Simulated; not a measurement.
Crystal: SnPt.

```xyz
4
Lattice="4.1014 0.0000 0.0000 -2.0507 3.5519 0.0000 0.0000 0.0000 5.4405" Properties=species:S:1:pos:R:3 pbc="T T T"
Pt    0.0000    0.0000    2.7203
Pt    0.0000    0.0000    0.0000
Sn    2.0507    1.1840    4.0804
Sn    0.0000    2.3679    1.3601
```

Base run:

| Quantity | Value |
| --- | --- |
| Program | unnamed code |
| Functional | r2SCAN |
| Potentials or basis | built-in PAW |
| Cutoff | 500 eV (not typed: the program's choice for these potentials) |
| k mesh | 8 × 8 × 5 |
| Occupations | fermi-dirac, width 0.05 eV |
| Spin | no spin polarisation |

Its results: band gap on the k mesh none (metal or under the smearing width); pressure 3.7 GPa.

The run is repeated on the same cell with these changes: spin from no spin polarisation to spin-orbit coupling, no magnetisation; potential files from those of the base run to others of the same set. What comes out?

Band gap on the k mesh none (metal or under the smearing width); pressure 3.2 GPa.

Caveats: the PAW data sets come from PBE, with cores solved anew for the run's functional, which leaves a small shift of forces and pressure; spin-orbit coupling is left out, which moves the levels of the heavy elements (some runs).

Wall time of the runs with 4 atoms in the input: r2SCAN band structure, 40 s; r2SCAN band structure with spin-orbit coupling, 4 min. They ran on 2 threads of Arm Neoverse N1. The times give a sense of scale, and aren't a controlled comparison. The hosts were shared with other jobs. The program was a development build.
